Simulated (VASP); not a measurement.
# MgSe (F-43m) in VASP: further runs

One crystal, MgSe, is run at these levels: PBE; tasks: single point.

Everything below comes from runs of VASP 6.6.1. Logs are shortened: lines on timing, memory, paths and dates and some standing lists are left out, and cuts for length are marked.

### Step 1. The crystal as given

It takes space group F-43m (No. 216, cubic). Conventional cell: a = 5.938 Å, b = 5.938 Å, c = 5.938 Å, α = 90.00°, β = 90.00°, γ = 90.00°. Se (site symmetry -43m) has 4 Mg at 2.57 Å as nearest neighbours. Around Mg (site symmetry -43m) lie 4 Se at 2.57 Å.

The cell comes from a database or a generator and needn't be the stable form of this composition.

### Step 2. Single point, PBE

INCAR reads:

```
SYSTEM = MgSe
  PREC = Accurate
  ENCUT = 220
  EDIFF = 1E-6
  ISMEAR = 0
  SIGMA = 0.05
  LREAL = .False.
  LASPH = .True.
  NELM = 100
  ALGO = Normal
  ISIF = 2
  LWAVE = .False.
  LCHARG = .False.
  GGA = PE
  ADDGRID = .False.
```

KPOINTS reads:

```
Automatic mesh
0
Gamma
  2 2 2
  0 0 0
```

POSCAR reads:

```
MgSe
1.0
    0.0000000000      2.9689276942      2.9689276942
    2.9689276942      0.0000000000      2.9689276942
    2.9689276942      2.9689276942      0.0000000000
Se Mg
1 1
Direct
    0.7500000000      0.7500000000      0.7500000000
    0.0000000000      0.0000000000      0.0000000000
```

Potentials or basis: VASP PAW PBE potentials, release 64 (Se, Mg).

The run is started by

```
$ cat potpaw_PBE.64/Se/POTCAR potpaw_PBE.64/Mg/POTCAR > POTCAR
$ mpirun -np 1 vasp_std > vasp.out
```

OUTCAR:

```text
SYSTEM = MgSe
   PREC = Accurate
   ENCUT = 220
   EDIFF = 1E-6
   ISMEAR = 0
   LREAL = .False.
   LASPH = .True.
   NELM = 100
   ISIF = 2
   GGA = PE

 Found      3 irreducible k-points:

 Following reciprocal coordinates:
            Coordinates               Weight
  0.000000  0.000000  0.000000      1.000000
  0.500000  0.000000  0.000000      4.000000
  0.500000  0.500000  0.000000      3.000000
   k-points           NKPTS =      3   k-points in BZ     NKDIM =      3   number of bands    NBANDS=      8
   number of dos      NEDOS =    301   number of ions     NIONS =      2
   total plane-waves  NPLWV =   8000
   dimension x,y,z NGX =    20 NGY =   20 NGZ =   20
   dimension x,y,z NGXF=    40 NGYF=   40 NGZF=   40
   ions per type =               1   1
   NGX,Y,Z   is equivalent  to a cutoff of   7.92,  7.92,  7.92 a.u.
   NGXF,Y,Z  is equivalent  to a cutoff of  15.84, 15.84, 15.84 a.u.
 SYSTEM =  MgSe
   PREC   = accura    normal or accurate (medium, high low for compatibility)
   ISTART =      0    job   : 0-new  1-cont  2-samecut
   ICHARG =      2    charge: 1-file 2-atom 10-const
   ISPIN  =      1    spin polarized calculation?
   LNONCOLLINEAR =      F non collinear calculations
   LSORBIT =      F    spin-orbit coupling
   LASPH  =      T    aspherical Exc in radial PAW
   ENCUT  =  220.0 eV  16.17 Ry    4.02 a.u.   5.08  5.08  5.08*2*pi/ulx,y,z
   NELM   =    100;   NELMIN=  2; NELMDL= -5     # of ELM steps
   EDIFF  = 0.1E-05   stopping-criterion for ELM
   LREAL  =      F    real-space projection
   EDIFFG = 0.1E-04   stopping-criterion for IOM
   NSW    =      0    number of steps for IOM
   IBRION =     -1    ionic relax: 0-MD 1-quasi-New 2-CG
   NFREE  =      0    steps in history (QN), initial steepest desc. (CG)
   ISIF   =      2    stress and relaxation
   ISYM   =      2    0-nonsym 1-usesym 2-fastsym
   POTIM  = 0.5000    time-step for ionic-motion
   TEBEG  =    0.0;   TEEND  =   0.0 temperature during run
   PSTRESS=    0.0 pullay stress
   NELECT =       8.0000    total number of electrons
   NUPDOWN=      -1.0000    fix difference up-down
   EMIN   =  10.00;   EMAX   =-10.00  energy-range for DOS
   EFERMI =   0.00;   METHOD = LEGACY
   ISMEAR =     0;   SIGMA  =   0.05  broadening in eV -4-tet -1-fermi 0-gaus
   EFERMI_NEDOS =   21; number of points for ismear=-14 and -15
   IALGO  =     38    algorithm
   IMIX   =      4    mixing-type and parameters
     AMIX     =   0.40;   BMIX     =  1.00
     AMIX_MAG =   1.60;   BMIX_MAG =  1.00
  volume/ion in A,a.u.               =      26.17       176.60
  Fermi-wavevector in a.u.,A,eV,Ry     =   0.875310  1.654096 10.424342  0.766168
  Thomas-Fermi vector in A             =   1.994963
   LORBIT       =      0    0 simple, 1 ext, 2 COOP (PROOUT), +10 PAW based schemes
   GGA     = PE    functional components
   LHFCALC =     F    Hartree Fock is set to
   AEXX    =    0.0000 exact exchange contribution
   IVDW    =     0    specifies the selected vdW correction
   LEPSILON=     F    determine dielectric tensor
   LRPA    =     F    only Hartree local field effects (RPA)
 non-spin polarized calculation
 Gauss-broadening in eV      SIGMA  =   0.05
  energy-cutoff  :      220.00
  volume of cell :       52.34
 maximum number of plane-waves:       392
   NGX = 11   NGY = 11   NGZ = 11

 number of electron       8.0000009 magnetization

 Free energy of the ion-electron system (eV)
  ---------------------------------------------------
  ext. energy  EPLUGINS =         0.00000000
  ---------------------------------------------------
  free energy    TOTEN  =        -6.65923582 eV

  energy without entropy =       -6.65923582  energy(sigma->0) =       -6.65923582

 E-fermi :   1.2264     XC(G=0):  -8.0551

 val. band max:        0.9887979244   @ k =   0.0000   0.0000   0.0000
 cond. band min:       3.5567477639   @ k =   0.0000   0.0000   0.0000
 fundamental gap:      2.5679498394
 Fermi energy:         1.2264109618

 k-point     1 :       0.0000    0.0000    0.0000
  band No.  band energies     occupation
      1     -10.5799      2.00000
      2       0.9888      2.00000
      3       0.9888      2.00000
      4       0.9888      2.00000
      5       3.5567      0.00000
      6       7.9288      0.00000
      7       7.9288      0.00000
      8       7.9288      0.00000

 k-point     2 :       0.5000    0.0000    0.0000
  band No.  band energies     occupation
      1      -9.9906      2.00000
      2      -2.3254      2.00000
      3       0.6073      2.00000
      4       0.6073      2.00000
      5       5.0777      0.00000
      6       7.7454      0.00000
      7       7.7454      0.00000
      8       9.1498      0.00000

 k-point     3 :       0.5000    0.5000    0.0000
  band No.  band energies     occupation
      1      -9.7974      2.00000
      2      -2.0499      2.00000
      3      -0.1646      2.00000
      4      -0.1646      2.00000
      5       4.2713      0.00000
      6       5.7178      0.00000
      7      11.7408      0.00000
      8      12.1775      0.00000

------------------------ aborting loop because EDIFF is reached ----------------------------------------

  FORCE on cell =-STRESS in cart. coord.  units (eV):
  Direction    XX          YY          ZZ          XY          YZ          ZX
  --------------------------------------------------------------------------------------
  -------------------------------------------------------------------------------------
  Total        1.3807866      1.3807866      1.3807866      0.0000000     -0.0000000      0.0000000
  in kB       42.2676669     42.2676669     42.2676669      0.0000000     -0.0000000      0.0000000
  external PRESSURE =      42.2676669 kB  Pullay stress =       0.0000000 kB

 VOLUME and BASIS-vectors are now :
 -----------------------------------------------------------------------------
  energy-cutoff  :      220.00
  volume of cell :       52.34
      direct lattice vectors                 reciprocal lattice vectors
     0.000000000  2.968927694  2.968927694    -0.168410972  0.168410972  0.168410972
     2.968927694  0.000000000  2.968927694     0.168410972 -0.168410972  0.168410972
     2.968927694  2.968927694  0.000000000     0.168410972  0.168410972 -0.168410972

 POSITION                                       TOTAL-FORCE (eV/Angst)
 -----------------------------------------------------------------------------------
      4.45339      4.45339      4.45339         0.000000     -0.000000     -0.000000
      0.00000      0.00000      0.00000        -0.000000      0.000000      0.000000
 -----------------------------------------------------------------------------------
    total drift:                                0.000004      0.000004      0.000005

  FREE ENERGIE OF THE ION-ELECTRON SYSTEM (eV)
  ---------------------------------------------------
  free  energy   TOTEN  =        -6.6592358192 eV

  energy  without entropy=       -6.6592358192  energy(sigma->0) =       -6.65923582
```

Wall time 1.9 s (1 thread of Intel Xeon 6975P-C (Granite Rapids), shared host); peak memory 0.11 GiB.

The run converged, but some of its settings lie outside the range that counts as converged, so its numbers aren't taken as properties of the crystal.

Results:

* Free energy: -6.6592 eV
* Band gap on the k mesh: 2.57 eV, direct

Caveat: the k mesh is coarse (spacing up to 0.92 Å⁻¹), so the values aren't converged; the cutoff is under 1.25 times the usual one of these potentials, so pressure, stress and relaxed cells hold a basis-set (Pulay) error.

### Step 3. Single point, PBE

INCAR is that of step 2.

KPOINTS is that of step 2.

POSCAR reads:

```
MgSe
1.0
    0.0000000000      2.9689276942      2.9689276942
    2.9689276942      0.0000000000      2.9689276942
    2.9689276942      2.9689276942      0.0000000000
Se Mg
1 1
Direct
    0.7640400000      0.7256430000      0.7581020000
    0.0099630000     -0.0140250000     -0.0074410000
```

Potentials or basis: VASP PAW PBE potentials, release 64 (Se, Mg).

The run is started by

```
$ cat potpaw_PBE.64/Se/POTCAR potpaw_PBE.64/Mg/POTCAR > POTCAR
$ mpirun -np 1 vasp_std > vasp.out
```

Run time: 2 s. Hardware: 1 thread of Intel Xeon 6975P-C (Granite Rapids), shared host; peak memory 0.11 GiB.

These settings aren't checked as converged: the numbers below hold their error.

Results:

```
Free energy            : -6.6495 eV
Largest force          : 0.306 eV/Å
Band gap on the k mesh : 2.48 eV, direct
```

Caveat: the k mesh is coarse (spacing up to 0.92 Å⁻¹), so the values aren't converged; the cutoff is under 1.25 times the usual one of these potentials, so pressure, stress and relaxed cells hold a basis-set (Pulay) error.

### Step 4. Single point, PBE

Edit INCAR of step 3 so:

```diff
@@ -2,3 +2,3 @@
   PREC = Accurate
-  ENCUT = 220
+  ENCUT = 280
   EDIFF = 1E-6
```

KPOINTS is that of step 3.

POSCAR reads:

```
MgSe
1.0
    0.0000000000      2.9689276942      2.9689276942
    2.9689276942      0.0000000000      2.9689276942
    2.9689276942      2.9689276942      0.0000000000
Se Mg
1 1
Direct
    0.7500000000      0.7500000000      0.7500000000
    0.0000000000      0.0000000000      0.0000000000
```

The run is started by

```
$ cat potpaw_PBE.64/Se/POTCAR potpaw_PBE.64/Mg/POTCAR > POTCAR
$ mpirun -np 1 vasp_std > vasp.out
```

Wall time 2 s (1 thread of Intel Xeon 6975P-C (Granite Rapids), shared host); peak memory 0.12 GiB.

These settings aren't checked as converged: the numbers below hold their error.

Results:

| Item | Value |
| --- | --- |
| Free energy | -6.6647 eV |
| Pressure | 4.5 GPa |
| Band gap on the k mesh | 2.57 eV, direct |

Caveat: the k mesh is coarse (spacing up to 0.92 Å⁻¹), so the values aren't converged.
